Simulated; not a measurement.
## Na on a B site in GdB2Rh3, calculated

Computed with a plane-wave PAW code (scalar-relativistic, PAW set soft_2): PBE, collinear spin, 420 eV cutoff, k-mesh 4×4×4 shifted by half a step.

The relaxed host crystal (no gap at this level of theory):

```
CELL_PARAMETERS angstrom
5.42181 0.00000 0.00000
-2.71091 4.69543 0.00000
0.00000 0.00000 3.15047
ATOMIC_POSITIONS crystal
Gd 0.00000 0.00000 0.00000
B 0.33333 0.66667 0.00000
B 0.66667 0.33333 0.00000
Rh 0.50000 0.00000 0.50000
Rh 0.50000 0.50000 0.50000
Rh 0.00000 0.50000 0.50000
```

Supercell of 18 atoms, rows of the matrix [[0,1,-1],[1,0,-1],[-1,-1,-1]] times the cell vectors; Na on a B site at (0.333, 0.667, 0.000) in fractions of the cell above. Atoms are relaxed at the host's cell, from a start shaken by 0.05 Å near the defect. The cell loses 1 of its 6 B, so this is a heavily doped crystal.

Distances from the Na atom (Å), by shell of the perfect crystal:

```
shell  perfect crystal  relaxed, charge 0
 6 Rh             2.22               2.53
```

```json
{"charge": "0", "moment of the cell (μB)": "21.60", "moment on Na (μB)": "0.01", "gap of the cell on the mesh (eV)": "0.00"}
```

No formation energy is given, since most atoms moved, so the host may distort by itself.

Caveats: Gd without a U keeps its half-filled shell, but its 4f levels lie too near the Fermi level; open f or d shells may hold a state above the lowest; most atoms moved far, the host may distort by itself; small supercell, so energies and levels can be off by tenths of an eV; one random start near the defect, so other minima are possible.

Wall time of the runs, where recorded: PBE single point (18 atoms), 15 s; PBE cell relaxation (6 atoms), 31 s; PBE relaxation (18 atoms), 9.1 min. They ran on 8 threads of Arm Neoverse V1. Launch command: `dft run input.yaml --threads 8 --pin off --max-ram 14336MiB --backend cpu --events-out ev --progress --plain --runs-dir out`. The times give a sense of scale, and aren't a controlled comparison. The machines were shared, and the program was a development build.
